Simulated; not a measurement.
A run of the program is set up as follows.

input.yaml

```yaml
crystal:
  lattice:
    - [3.254, 0.0, 0.0]
    - [0.0, 3.254, 0.0]
    - [0.0, 0.0, 3.254]
  atoms:
    - { symbol: Au, position: [0.0, 0.0, 0.0] }
    - { symbol: Ti, position: [0.5, 0.5, 0.5] }
kpoints:
  mp_grid: { grid: [8, 8, 8] }
  band_path:
    path:
      - [0.0, 0.0, 0.0]
      - [0.0, 0.5, 0.0]
      - [0.5, 0.5, 0.0]
      - [0.0, 0.0, 0.0]
      - [0.5, 0.5, 0.5]
      - [0.0, 0.5, 0.0]
    npoints: 10
scf:
  occupations: { method: fermi_dirac, width: 0.05 }
hamiltonian:
  xc: lda
  pseudopotentials: { kind: all_electron, lapw: { basis_error: 0.001 } }
output:
  forces: true
  stress: true
  eigenvalues: true
```

Potentials or basis: all-electron LAPW, scalar-relativistic.

Launch:

```sh
$ dft run input.yaml --threads 1 --pin off --max-ram 3072MiB --backend cpu --events-out ev --progress --plain --runs-dir out
```

Q: Estimate the pressure.

A: -9.2 GPa.

Q: What does it give for the band gap along the path?

A: None (metal or under the smearing width).

Levels at the corners of the path, in eV from the Fermi level:
```
point  band 24  band 25  band 26  band 27  band 28  band 29  band 30  band 31  band 32  band 33
    Γ    -4.37    -4.37    -4.37     0.24     0.24     1.91     1.91     1.91     6.67     6.67
    X    -4.75    -4.08    -3.87    -2.43    -0.81     0.20     0.20     1.38     2.54    12.85
    M    -5.18    -3.33    -2.11    -0.30    -0.30     0.67     1.90     1.90     2.09     4.92
    Γ    -4.37    -4.37    -4.37     0.24     0.24     1.91     1.91     1.91     6.67     6.67
    R    -3.29    -3.29    -1.93    -1.93    -1.93     2.15     2.15     2.21     7.51     7.51
    X    -4.75    -4.08    -3.87    -2.43    -0.81     0.20     0.20     1.38     2.54    12.85
```

Caveat: spin-orbit coupling is left out, which moves the levels of the heavy elements.

Run time: a run of the LDA band structure behind this (2 atoms in its input) took 37 s (wall time) on one thread of Intel Xeon at 2.5 GHz (Skylake/Cascade Lake), with a peak memory of 0.34 GiB. The host was shared, and the program was a development build.
